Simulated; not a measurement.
# YbNi2 (Fd-3m): reference runs

How does YbNi2 come out in PBEsol? The cell is run as given.

Program: an electronic-structure code. These are calculated values, not measurements. Logs are shortened: lines on timing, memory, paths and dates and some standing lists are left out, and cuts for length are marked.

### Step 1. Starting point

The structure is cubic, space group Fd-3m (No. 227). The conventional cell has a = 7.099 Å, b = 7.099 Å, c = 7.099 Å, α = 90.00°, β = 90.00°, γ = 90.00°. Around Yb (site symmetry -43m) lie 12 Ni at 2.94 Å and 4 Yb at 3.07 Å. Ni (site symmetry -3m) has 6 Ni at 2.51 Å as nearest neighbours.

### Step 2. Single point, PBEsol, collinear spin, ferromagnetic start

Input file input.yaml:

```yaml
crystal:
  lattice:
    - [0.0, 3.5495, 3.5495]
    - [3.5495, 0.0, 3.5495]
    - [3.5495, 3.5495, 0.0]
  atoms:
    - { symbol: Yb, position: [0.75, 0.75, 0.75], spin: 1.0 }
    - { symbol: Yb, position: [0.5, 0.5, 0.5], spin: 1.0 }
    - { symbol: Ni, position: [0.125, 0.625, 0.125], spin: 1.0 }
    - { symbol: Ni, position: [0.125, 0.125, 0.625], spin: 1.0 }
    - { symbol: Ni, position: [0.625, 0.125, 0.125], spin: 1.0 }
    - { symbol: Ni, position: [0.125, 0.125, 0.125], spin: 1.0 }
hamiltonian:
  xc: pbesol
  pseudopotentials: { kind: paw }
magnetization:
  spin_polarized: true
kpoints:
  mp_grid: { grid: [7, 7, 7] }
scf:
  occupations: { method: fermi_dirac, width: 0.05 }
output:
  forces: true
  stress: true
  eigenvalues: true
```

Potentials or basis: built-in PAW.

Started as:

```sh
dft run input.yaml --threads 2 --pin off --max-ram 5632MiB --backend cpu --events-out ev --progress --plain --runs-dir out
```

Log:

```text
Warning: where an SCF of this run starts from atoms to list the orders of its open shells, Yb (sites 0, 1, from 0) starts with 0.44 μB on its 4f shell and 0.44 μB on its 5d shell, in the place of the 1.00 μB that the deck gives it: its open shells can hold no more by Hund's first rule. To start from spheres of the given moment, type scf.initial_density.shell_occupations: []
Warning: RAYON_NUM_THREADS=2 ignored (pool sized by the plan → 2); use --threads N
Engine: dft, x86_64-unknown-linux-gnu
Pseudopotentials: kind: paw
Pseudopotential: Yb, paw, valence charge 24, recommended cutoff 420 eV (normal), Yb.paw
Pseudopotential: Ni, paw, valence charge 18, recommended cutoff 420 eV (normal), Ni.paw
Functional definition: PBEsol
  exchange = pbesol_x
  correlation = pbesol_c
Crystal: 6 atoms, lattice volume = 89.440 Å³
Basis set: ecut = 420 eV, 1807 PW (Γ), exchange–correlation on 72×72×72 points (8 copies of the dense FFT grid, shifted against one another)
Bands: 76, of which v1, the nominal top of the filled ones, is band 60 counted from 1 (59 counted from 0)
Symmetry: 48 space group operations
Space group: Fd-3m (ITA 227), of the structure as read, at distance tolerance 4.5e-5 Å
Magnetic group: BNS 227.128 (UNI 1630), of the structure as read, at distance tolerance 4.5e-5 Å
k-points: 20 of 343
Non-local potential: Yb, projectors of the file, l = 0: 3, l = 1: 2, l = 2: 2, l = 3: 3
Non-local potential: Ni, projectors of the file, l = 0: 3, l = 1: 2, l = 2: 3, l = 3: 1
PAW form: soft (Blöchl's): semilocal exchange-correlation on the pseudo side does not see the compensation charge
PAW frozen core: Yb, regenerated for the run's functional, and the local potential with it (the file was generated under x = pbe(κ = 0.804, μ = 0.2195149727645171), c = pbe(β = 0.06672455060314922))
PAW frozen core: Ni, regenerated for the run's functional, and the local potential with it (the file was generated under x = pbe(κ = 0.804, μ = 0.2195149727645171), c = pbe(β = 0.06672455060314922))
[... 47 lines left out ...]
--- Per-component energies (eV) ---
  E_band       = -844.245597
  E_kinetic    = 1865.955419
  E_local      = -24555.035061  (includes V_loc(G=0)·N_el)
  E_nonlocal   = 3623.982619
  E_hartree    = 10460.488021
  E_xc         = -671.132016
  E_vxc        = -854.830636  (∫ρ·V_xc dr)
  E_paw        = -20839.497446  (= ΣΔE_a)
  E_vpaw       = -1845.282130  (= ΣTr[D̂ρ^β])
  E_aug_tail   = 0.001945  (compensation charges beyond the density's cutoff)
  E_ewald      = -20462.698318
  E_core_change = 3.047543  (= ΣΔE_core)
  E_smearing   = -0.109516  (= −TS)
  E_closure    = -0.000000  (closes the sum)
  Σ components = -50574.996809   (vs F -50574.996809, Δ=0.00e0)
--- Forces (eV/Å), atoms counted from 1 ---
  atom   1  Yb     0.00000000     0.00000000    -0.00000000
  atom   2  Yb     0.00000000     0.00000000     0.00000000
  atom   3  Ni     0.00000000    -0.00000000     0.00000000
  atom   4  Ni     0.00000000    -0.00000000    -0.00000000
  atom   5  Ni     0.00000000    -0.00000000     0.00000000
  atom   6  Ni     0.00000000    -0.00000000    -0.00000000
  max |Σ_I F_I| component: 1.45e-18 eV/Å
--- Stress (GPa, compression-positive) ---
       -4.739042      -0.000000      -0.000000
        0.000000      -4.739042       0.000000
       -0.000000      -0.000000      -4.739042
  P = ⅓ Tr σ = -4.7390 GPa (-47.390 kbar)
--- Band table (eV; the first three rows and the last of 40) ---
  k-point 0 ↑: bands = ["-85.2782", "-85.2578", "-85.2578", "-85.2578", "-45.9729", "-45.8572", "-45.8572", "-45.8572", "-45.7998", "-45.7998", "-45.7611", "-45.7611", "-45.7611", "-45.7415", "-45.7415", "-45.7415", "-33.8465", "-33.7225", "-6.3760", "-6.3760", "-6.3760", "-5.8841", "-5.8841", "-5.8841", "9.7619", "13.6206", "13.9714", "13.9714", "13.9714", "14.9321", "14.9321", "14.9967", "14.9967", "14.9967", "16.3367", "16.3367", "16.3367", "16.4036", "16.4036", "16.4036", "16.4981", "16.4981", "16.8313", "16.8619", "16.8619", "16.8619", "16.8819", "16.9464", "16.9464", "16.9464", "17.0186", "17.0186", "17.0186", "17.0914", "17.0914", "17.0914", "17.1381", "17.1381", "17.3945", "17.3945", "17.3945", "17.8010", "17.8010", "17.8010", "18.2084", "19.9219", "19.9219", "19.9219", "24.2752", "25.0602", "25.0602", "25.5805", "25.5805", "25.5805", "28.1495", "28.1495"]
  k-point 1 ↑: bands = ["-85.2774", "-85.2585", "-85.2578", "-85.2578", "-45.9676", "-45.8577", "-45.8552", "-45.8552", "-45.7986", "-45.7986", "-45.7661", "-45.7619", "-45.7619", "-45.7439", "-45.7439", "-45.7415", "-33.8419", "-33.7271", "-6.3880", "-6.3880", "-6.3772", "-5.8882", "-5.8713", "-5.8713", "10.0037", "13.6634", "13.9980", "13.9980", "14.0106", "14.8681", "14.9526", "14.9526", "15.0177", "15.0177", "16.1960", "16.2242", "16.2242", "16.3082", "16.3082", "16.3758", "16.4422", "16.4422", "16.7190", "16.8132", "16.8245", "16.8245", "16.8797", "16.8797", "16.8897", "16.9344", "16.9366", "16.9366", "17.0280", "17.0298", "17.0298", "17.0591", "17.0591", "17.0871", "17.3443", "17.3945", "17.7211", "17.7211", "17.8826", "18.1983", "18.1983", "19.8927", "19.8927", "20.6456", "24.7209", "24.8530", "24.8530", "25.4749", "25.6561", "25.6561", "26.8898", "27.1527"]
  k-point 2 ↑: bands = ["-85.2755", "-85.2605", "-85.2578", "-85.2578", "-45.9542", "-45.8592", "-45.8507", "-45.8507", "-45.7945", "-45.7945", "-45.7781", "-45.7656", "-45.7656", "-45.7490", "-45.7490", "-45.7415", "-33.8300", "-33.7390", "-6.4130", "-6.4130", "-6.3855", "-5.8908", "-5.8447", "-5.8447", "10.6811", "13.5572", "14.0711", "14.0711", "14.2124", "14.5412", "14.9969", "14.9969", "15.1220", "15.1220", "15.7580", "15.9115", "15.9384", "15.9384", "15.9978", "15.9978", "16.3216", "16.3968", "16.3968", "16.6492", "16.6492", "16.7644", "16.8533", "16.8533", "16.9074", "16.9378", "16.9378", "16.9481", "16.9801", "17.0084", "17.0084", "17.0503", "17.0503", "17.0698", "17.0731", "17.3945", "17.9910", "18.3858", "18.3858", "18.6541", "18.6541", "19.8230", "19.8230", "21.1711", "24.3717", "24.3717", "24.6335", "25.5308", "25.9550", "25.9550", "26.1513", "26.1513"]
  k-point 19 ↓: bands = ["-85.2701", "-85.2673", "-85.2585", "-85.2585", "-45.9137", "-45.8939", "-45.8367", "-45.8349", "-45.7954", "-45.7912", "-45.7843", "-45.7757", "-45.7639", "-45.7633", "-45.7580", "-45.7504", "-33.7934", "-33.7763", "-6.5150", "-6.4873", "-6.1943", "-6.0841", "-5.7719", "-5.7510", "12.5902", "13.0371", "13.8483", "14.1923", "14.6128", "14.7394", "14.9446", "14.9788", "14.9922", "15.0871", "15.2809", "15.4163", "15.4306", "15.5712", "15.7637", "15.7684", "16.0405", "16.1291", "16.1672", "16.2652", "16.6016", "16.7058", "16.8803", "16.8868", "16.9129", "16.9191", "16.9334", "16.9552", "16.9739", "17.0043", "17.0293", "17.0453", "17.0501", "17.0527", "17.0666", "17.0703", "17.2455", "17.7318", "19.2545", "19.7649", "20.0708", "20.1048", "21.2026", "21.2212", "22.4974", "22.9843", "23.4664", "23.8642", "26.4308", "26.4651", "26.9834", "27.8145"]
```

Wall time 61 s (2 threads of AMD EPYC 7R13 (Zen 3), shared host); peak memory 0.68 GiB.

What came out:

- Free energy: -50574.9968 eV
- Pressure: -4.7 GPa
- Band gap on the k mesh: none (metal or under the smearing width)
- Net moment: 0.00 μB per cell
- Absolute moment: 0.00 μB per cell

Caveat: spin-orbit coupling is left out, which moves the levels of the heavy elements; without U or exact exchange the f levels are misplaced, which can close gaps and shift moments and volumes; the PAW data sets come from PBE, with cores solved anew for the run's functional, which leaves a small shift of forces and pressure; the starting moments weren't kept. The state reached can hang on the start; a lower one may exist.
